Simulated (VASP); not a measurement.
A run of VASP 6.6.1 is set up as follows.

Contents of run.py:

```python
from ase.calculators.vasp import Vasp
from ase.dft.dos import DOS
from ase.spacegroup import crystal

atoms = crystal(
    ['Ta', 'W'],
    basis=[[0.08493109, 0.98340738, 0.99255151], [0.41506891, 0.51659262, 0.50744849]],
    spacegroup=1,
    setting=1,
    cellpar=[2.81563109, 2.81563109, 4.52139841, 90.0, 90.0, 110.04226796],
    primitive_cell=True,
)
calc = Vasp(
    directory='calc',
    xc='revpbe',
    pp='PBE',
    setups='minimal',
    pp_version='54',
    prec='Accurate',
    encut=500,
    ediff=1e-07,
    ismear=-5,
    sigma=0.05,
    lreal=False,
    lasph=True,
    nelm=100,
    algo='Normal',
    isif=2,
    lwave=False,
    lcharg=False,
    lmaxmix=4,
    lorbit=10,
    kpts=[10, 10, 6],
    gamma=True,
    nbands=12,
)
atoms.calc = calc

print('energy (eV):', atoms.get_potential_energy())
print('free energy (eV):', atoms.get_potential_energy(force_consistent=True))
print('forces (eV/A):')
print(atoms.get_forces())
print('stress (eV/A^3, Voigt):', atoms.get_stress())
print('Fermi level (eV):', calc.get_fermi_level())
dos = DOS(calc, width=0.2, window=(-10, 10), npts=301)
print('E - E_F (eV), DOS (1/eV)')
for e, g in zip(dos.get_energies(), dos.get_dos()):
    print(f'{e:8.3f} {g:10.4f}')
```

Potentials or basis: VASP PAW PBE potentials, release 54 (Ta, W).

Run with:

```sh
$ python run.py
```

(1) Predict the band gap on the k mesh.

(2) What does it give for the pressure?

(3) Estimate the largest force.

## Answers

(1) none (metal or under the smearing width).

(2) 9.0 GPa.

(3) 2.091 eV/Å.

Caveat: the PAW data sets were made with another functional, which shifts forces and pressure a little; tetrahedron occupations give inexact forces and stress in metals.

Run time: the VASP run behind this (2 atoms in its input) took 2.3 min of wall time on one MPI rank of Intel Xeon Platinum 8259CL (Skylake/Cascade Lake). The host was shared with other jobs, which can slow a run.
